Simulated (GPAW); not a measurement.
Here is a GPAW 26.7.0 calculation.

Contents of LiPt.xyz:

```xyz
2
Lattice="2.7280000000 0.0000000000 0.0000000000 -1.3640000000 2.3625173015 0.0000000000 0.0000000000 0.0000000000 4.2260000000" Properties=species:S:1:pos:R:3 pbc="T T T"
Pt     1.3640000001      0.7875057671      0.0000000000
Li     0.0000000000      0.0000000000      2.1130000000
```

Potentials or basis: GPAW PAW data sets (gpaw-data 1.2.1), pw.

Launch:

```bash
$ OMP_NUM_THREADS=1 gpaw run LiPt.xyz -p 'mode=PW(800),xc=PBE,kpts={size:(11,11,6),gamma:True},occupations={name:fermi-dirac,width:0.05},nbands=19,convergence={density:1e-05,energy:1e-05},maxiter=150,txt=gpaw.txt' --properties efs -w gs.gpw
```

Task: Predict the band gap on the k mesh.

Result: None (metal or under the smearing width).

Task: Estimate the pressure.

Result: 4.8 GPa.

Stress tensor (GPa, compression positive):
```
6.38 0.00 0.00
0.00 6.38 0.00
0.00 0.00 1.76
```

Spin-orbit coupling is left out, which matters for the levels of Pt.

The PBE single point behind this (2 atoms in its input) took 11 s on one thread of AMD EPYC 9R45 (Zen 5). The host was shared with other jobs, which can slow a run.
